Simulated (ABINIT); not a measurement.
# Cd2SeS (P3m1) in ABINIT: band structure with TB-mBJ

Aim: the band structure of Cd2SeS with TB-mBJ.

All numbers are computed with ABINIT 10.8.3 (patched build); they aren't measurements. Logs are shortened: lines on timing, memory, paths and dates and some standing lists are left out, and cuts for length are marked. The log counts tension as positive stress, the text compression.

### 1 The structure

It takes space group P3m1 (No. 156, trigonal). Conventional cell: a = 4.298 Å, b = 4.298 Å, c = 7.008 Å, α = 90.00°, β = 90.00°, γ = 120.00°. Cd (site symmetry 3m) has 3 S at 2.60 Å and 1 Se at 2.69 Å as nearest neighbours. Around Cd (site symmetry 3m) lie 1 S at 2.58 Å and 3 Se at 2.66 Å. Around Se (site symmetry 3m) lie 4 Cd at 2.66 to 2.69 Å. S (site symmetry 3m) is surrounded by 4 Cd at 2.58 to 2.60 Å.

The cell comes from a database or a generator and needn't be the stable form of this composition.

### 2 Band structure, TB-mBJ

run.abi reads:

```
ndtset 2

pp_dirpath "./"
pseudos "Cd.LDA_PW-JTH.xml, Se.LDA_PW-JTH.xml, S.LDA_PW-JTH.xml"

acell 3*1.0
rprim
     8.1213860290     0.0000000000     0.0000000000
    -4.0606930146     7.0333266152     0.0000000000
     0.0000000000     0.0000000000    13.2429606863
ntypat 3
znucl 48 34 16
natom 4
typat 1 1 2 3
xred
     0.3333333333     0.6666666667     0.0096440000
     0.0000000000     0.0000000000     0.4902270000
     0.3333333333     0.6666666667     0.6257460000
     0.0000000000     0.0000000000     0.1223820000

ecut 707.496042 eV
pawecutdg 48.0

ixc -208012
usekden 1
pawxcdev 0

occopt 3
tsmear 0.05 eV

nstep 100
diemix 0.3
optforces 0
optstress 0

iomode 3
prtwf 0
prteig 0
prtebands 0
enunit 1
prtden1 1
prtkden1 1
prtvha1 1
prtvclmb1 1
prtpot1 1

kptopt1 1
ngkpt1 4 4 2
nshiftk1 1
shiftk1 0.0 0.0 0.0
nband1 22
tolvrs1 1.0e-7

iscf2 -2
getden2 1
getkden2 1
nband2 28
nbdbuf2 4
tolwfr2 1.0e-11
kptopt2 -7
ndivsm2 5
prteig2 1
kptbounds2
     0.0000000000     0.0000000000     0.0000000000
     0.5000000000     0.0000000000     0.0000000000
     0.3333333333     0.3333333333     0.0000000000
     0.0000000000     0.0000000000     0.0000000000
     0.0000000000     0.0000000000     0.5000000000
     0.5000000000     0.0000000000     0.5000000000
     0.3333333333     0.3333333333     0.5000000000
     0.0000000000     0.0000000000     0.5000000000
```

Potentials or basis: JTH PAW LDA v2.0.

The run is started by

```console
abinit run.abi > log 2>&1
```

run.abo:

```text
.Version 10.8.3 of ABINIT
 DATASET    1 : space group P3 m 1 (#156); Bravais hP (primitive hexag.)
================================================================================
 Values of the parameters that define the memory need for DATASET  1.
     intxc =       0    ionmov =       0      iscf =       7    lmnmax =      18
     lnmax =       6     mgfft =      64  mpssoang =       3    mqgrid =    4131
     natom =       4  nloc_mem =       2    nspden =       1   nspinor =       1
    nsppol =       1      nsym =       6    n1xccc =       1    ntypat =       3
    occopt =       3   xclevel =       2
       mpw =        4808          nfft =      102400          nkpt =           8
 PAW method is used; the additional fine FFT grid is defined by:
   mgfftf=        90    nfftf =    262440
================================================================================
================================================================================

 DATASET    2 : space group P3 m 1 (#156); Bravais hP (primitive hexag.)
================================================================================
 Values of the parameters that define the memory need for DATASET  2.
     intxc =       0    ionmov =       0      iscf =      -2    lmnmax =      18
     lnmax =       6     mgfft =      64  mpssoang =       3    mqgrid =    4131
     natom =       4  nloc_mem =       2    nspden =       1   nspinor =       1
    nsppol =       1      nsym =       6    n1xccc =       1    ntypat =       3
    occopt =       3   xclevel =       2
       mpw =        4838          nfft =      102400          nkpt =          56
 PAW method is used; the additional fine FFT grid is defined by:
   mgfftf=        90    nfftf =    262440
================================================================================
================================================================================

--------------------------------------------------------------------------------
------------- Echo of variables that govern the present computation ------------
--------------------------------------------------------------------------------
 -outvars: echo values of preprocessed input variables --------
            acell      1.0000000000E+00  1.0000000000E+00  1.0000000000E+00 Bohr
              amu      1.12411000E+02  7.89600000E+01  3.20660000E+01
           diemix      3.00000000E-01
             ecut      2.60000000E+01 Hartree
           enunit           1
           getden1          0
           getden2          1
          getkden1          0
          getkden2          1
             iscf1          7
             iscf2         -2
                       outvar_i_n : Printing only first  50 k-points.
              ixc     -208012
           jdtset        1    2
                       outvar_i_n : Printing only first  50 k-points.
           kptopt1          1
           kptopt2         -7
         kptrlatt        4    0    0      0    4    0      0    0    2
          kptrlen1     2.64859214E+01
          kptrlen2     3.00000000E+01
            natom           4
            nband1         22
            nband2         28
           nbdbuf1          0
           nbdbuf2          4
           ndtset           2
           ndivsm1          0
           ndivsm2          5
            ngfft          40      40      64
          ngfftdg          54      54      90
             nkpt1          8
             nkpt2         56
            nstep         100
             nsym           6
           ntypat           3
           occopt           3
        optforces           0
        optstress           0
        pawecutdg      4.80000000E+01 Hartree
         pawxcdev           0
        prtebands           0
           prteig1          0
           prteig2          1
          prtkden           1
           prtpot1          1
           prtpot2          0
         prtvclmb1          1
         prtvclmb2          0
           prtvha1          1
[... 835 lines left out ...]
  2.2157E-01  2.3050E-01  3.3303E-01  3.4580E-01  3.5909E-01  3.6061E-01
  3.6439E-01  3.6680E-01  5.0151E-01  5.0502E-01
 Non-SCF case, kpt   56 (  0.00000  0.00000  0.50000), residuals and eigenvalues=
  5.52E-12  8.12E-12  5.97E-12  5.59E-12  8.82E-12  4.93E-12  5.54E-12  6.20E-12
  3.40E-12  7.49E-12  3.39E-12  4.18E-12  3.81E-12  9.38E-12  2.47E-12  6.48E-12
  5.43E-12  8.92E-12  9.97E-12  6.86E-12  7.23E-12  2.95E-12  5.57E-12  7.95E-12
  5.09E-12  4.98E-12  1.49E-07  7.29E-06
 -3.4902E-01 -3.4522E-01 -1.9181E-01 -1.9181E-01 -1.8865E-01 -1.8865E-01
 -1.8515E-01 -1.8197E-01 -1.7918E-01 -1.7918E-01 -1.7629E-01 -1.7629E-01
  9.0938E-03  1.7693E-02  6.5364E-02  6.5364E-02  8.9205E-02  8.9205E-02
  2.1846E-01  2.2698E-01  3.3602E-01  3.5443E-01  3.5735E-01  3.5735E-01
  3.6244E-01  3.6244E-01  5.0604E-01  5.0611E-01

Result for kinetic energy density :

--------------------------------------------------------------------------------
 Total kinetic energy density [Ha/Bohr^3]
)     Maximum=    8.9128E-01  at reduced coord.    0.3704    0.6481    0.0556
)     Minimum=    2.7302E-04  at reduced coord.    0.6667    0.3333    0.8667
   Integrated=    3.3936E+01
--------------------------------------------------------------------------------

--- !ResultsGS
iteration_state: {dtset: 2, }
comment   : Summary of ground state results
lattice_vectors:
- [  8.1213860,   0.0000000,   0.0000000, ]
- [ -4.0606930,   7.0333266,   0.0000000, ]
- [  0.0000000,   0.0000000,  13.2429607, ]
lattice_lengths: [   8.12139,    8.12139,   13.24296, ]
lattice_angles: [ 90.000,  90.000, 120.000, ] # degrees, (23, 13, 12)
lattice_volume:   7.5644269E+02
convergence: {deltae:  0.000E+00, res2:  0.000E+00, residm:  9.996E-12, diffor:  0.000E+00, }
etotal    :  -8.92097807E+01
entropy   :   0.00000000E+00
fermie    :   1.32576594E-01
cartesian_stress_tensor: null
pressure_GPa: null
xred      :
- [  3.3333E-01,   6.6667E-01,   9.6440E-03, Cd]
- [ -3.3333E-11,   3.3333E-11,   4.9023E-01, Cd]
- [  3.3333E-01,   6.6667E-01,   6.2575E-01, Se]
- [ -3.3333E-11,   3.3333E-11,   1.2238E-01,  S]
cartesian_forces: null
force_length_stats: {min: null, max: null, mean: null, }
...

 Integrated electronic density in atomic spheres:
 ------------------------------------------------
 Atom  Sphere_radius  Integrated_density
    1        2.50234         10.32945959
    2        2.50234         10.38305915
    3        2.21132          4.06667600
    4        1.90380          3.62676488

================================================================================

 ----iterations are completed or convergence reached----

 Mean square residual over all n,k,spin=   61.638E-13; max=  99.958E-13
 reduced coordinates (array xred) for    4 atoms
       0.333333333300      0.666666666700      0.009644000000
      -0.000000000033      0.000000000033      0.490227000000
       0.333333333300      0.666666666700      0.625746000000
      -0.000000000033      0.000000000033      0.122382000000

 cartesian coordinates (angstrom) at end:
    1     -0.00000000025016     2.48125077284167     0.06758392716687
    2     -0.00000000021488     0.00000000012406     3.43544855487678
    3     -0.00000000025016     2.48125077284167     4.38514849532957
    4     -0.00000000021488     0.00000000012406     0.85763751291326
 length scales=  1.000000000000  1.000000000000  1.000000000000 bohr
              =  0.529177210544  0.529177210544  0.529177210544 angstroms
 Eigenvalues (   eV  ) for nkpt=  56  k points:
 kpt#   1, nband= 28, wtk=  1.00000, kpt=  0.0000  0.0000  0.0000 (reduced coord)
  -9.60209   -9.29484   -5.22719   -5.22719   -5.21380   -5.11881   -5.11881   -4.88675
  -4.88675   -4.79111   -4.79111   -4.56798   -1.15465    1.66987    1.66987    2.36049
   2.55447    2.55447    4.62178    6.02999    9.49422    9.49422    9.74421   10.46146
  10.46146   11.24825   12.40034   12.40034
 kpt#   2, nband= 28, wtk=  1.00000, kpt=  0.0556  0.0000  0.0000 (reduced coord)
  -9.59474   -9.29114   -5.22360   -5.22206   -5.20846   -5.11496   -5.11376   -4.88818
  -4.88658   -4.79383   -4.79063   -4.56259   -1.13747    1.56865    1.64160    2.33753
   2.40538    2.53309    4.76608    6.14356    9.39972    9.53975    9.79549   10.39750
  10.52646   11.18407   12.23073   12.35715
 kpt#   3, nband= 28, wtk=  1.00000, kpt=  0.1111  0.0000  0.0000 (reduced coord)
  -9.57326   -9.28047   -5.21338   -5.21072   -5.18893   -5.10382   -5.09841   -4.89210
  -4.88580   -4.80096   -4.78916   -4.54719   -1.08775    1.30178    1.56185    2.02470
   2.29693    2.47213    5.10628    6.43211    9.18527    9.66316    9.89586   10.27549
  10.71432   11.02259   11.90386   12.27853
 kpt#   4, nband= 28, wtk=  1.00000, kpt=  0.1667  0.0000  0.0000 (reduced coord)
  -9.54005   -9.26440   -5.19814   -5.19731   -5.15381   -5.08679   -5.07214   -4.89766
[... 249 lines left out ...]
  -9.47869   -9.37269   -5.20588   -5.20284   -5.12396   -5.12089   -5.01582   -4.94393
  -4.87451   -4.86634   -4.79646   -4.79165    0.22083    0.40501    1.59174    1.69327
   2.10723    2.32848    6.25029    6.51739    8.88098    9.10962    9.83773    9.94230
  10.04243   10.15227   13.49267   13.65990
 kpt#  55, nband= 28, wtk=  1.00000, kpt=  0.0303  0.0303  0.5000 (reduced coord)
  -9.49245   -9.38845   -5.21575   -5.21513   -5.13105   -5.13021   -5.03236   -4.94969
  -4.87539   -4.87342   -4.79695   -4.79590    0.24212    0.46486    1.72392    1.75720
   2.33619    2.40262    6.02927    6.27232    9.06226    9.40972    9.77146    9.81277
   9.91553    9.98124   13.64692   13.74227
 kpt#  56, nband= 28, wtk=  1.00000, kpt=  0.0000  0.0000  0.5000 (reduced coord)
  -9.49723   -9.39390   -5.21932   -5.21932   -5.13350   -5.13350   -5.03811   -4.95154
  -4.87561   -4.87561   -4.79707   -4.79707    0.24745    0.48144    1.77864    1.77864
   2.42740    2.42740    5.94467    6.17634    9.14354    9.64452    9.72397    9.72397
   9.86258    9.86258   13.77018   13.77185

== END DATASET(S) ==============================================================
================================================================================

 -outvars: echo values of variables after computation  --------
            acell      1.0000000000E+00  1.0000000000E+00  1.0000000000E+00 Bohr
           etotal1    -8.9209780654E+01
            fcart1     9.9999999999E+99  9.9999999999E+99  9.9999999999E+99
                       9.9999999999E+99  9.9999999999E+99  9.9999999999E+99
                       9.9999999999E+99  9.9999999999E+99  9.9999999999E+99
                       9.9999999999E+99  9.9999999999E+99  9.9999999999E+99
            rprim      8.1213860290E+00  0.0000000000E+00  0.0000000000E+00
                      -4.0606930146E+00  7.0333266152E+00  0.0000000000E+00
                       0.0000000000E+00  0.0000000000E+00  1.3242960686E+01
           strten1     9.9999999999E+99  9.9999999999E+99  9.9999999999E+99
                       9.9999999999E+99  9.9999999999E+99  9.9999999999E+99
           xangst     -2.5016128744E-10  2.4812507728E+00  6.7583927167E-02
                      -2.1488263801E-10  1.2406254890E-10  3.4354485549E+00
                      -2.5016128744E-10  2.4812507728E+00  4.3851484953E+00
                      -2.1488263801E-10  1.2406254890E-10  8.5763751291E-01
             xred      3.3333333330E-01  6.6666666670E-01  9.6440000000E-03
                      -3.3333336091E-11  3.3333336091E-11  4.9022700000E-01
                       3.3333333330E-01  6.6666666670E-01  6.2574600000E-01
                      -3.3333336091E-11  3.3333336091E-11  1.2238200000E-01
 Calculation completed.
```

Run time: 27 min. Hardware: 1 thread of AMD EPYC (Zen 3), shared host; peak memory 0.33 GiB.

What came out:

```yaml
Band_gap_on_the_k_mesh: 2.07 eV, direct
Band_gap_along_the_path: 2.07 eV, direct
Valence_electrons_inside_the_program's_atomic_spheres: Cd 10.33, 10.38; Se 4.07; S 3.63
```

Levels at the corners of the path, in eV from the valence-band top:
```tsv
point	band 16	band 17	band 18	band 19	band 20	band 21
Γ	-0.19	0.00	0.00	2.07	3.48	6.94
M	-1.71	-1.13	-0.66	4.18	4.49	5.82
K	-1.73	-1.49	-1.42	5.18	5.52	5.55
Γ	-0.19	0.00	0.00	2.07	3.48	6.94
A	-0.78	-0.13	-0.13	3.39	3.62	6.59
L	-1.35	-1.08	-0.92	4.13	4.15	5.76
H	-1.85	-1.18	-0.91	4.77	4.82	6.65
A	-0.78	-0.13	-0.13	3.39	3.62	6.59
```

Caveat: the k mesh is coarse (spacing up to 0.45 Å⁻¹), so the values aren't converged; the constant c of TB-mBJ comes from the pseudo density here, which moves gaps by up to 0.3 eV between sets of potentials; the PAW data sets were made with another functional, which shifts forces and pressure a little.
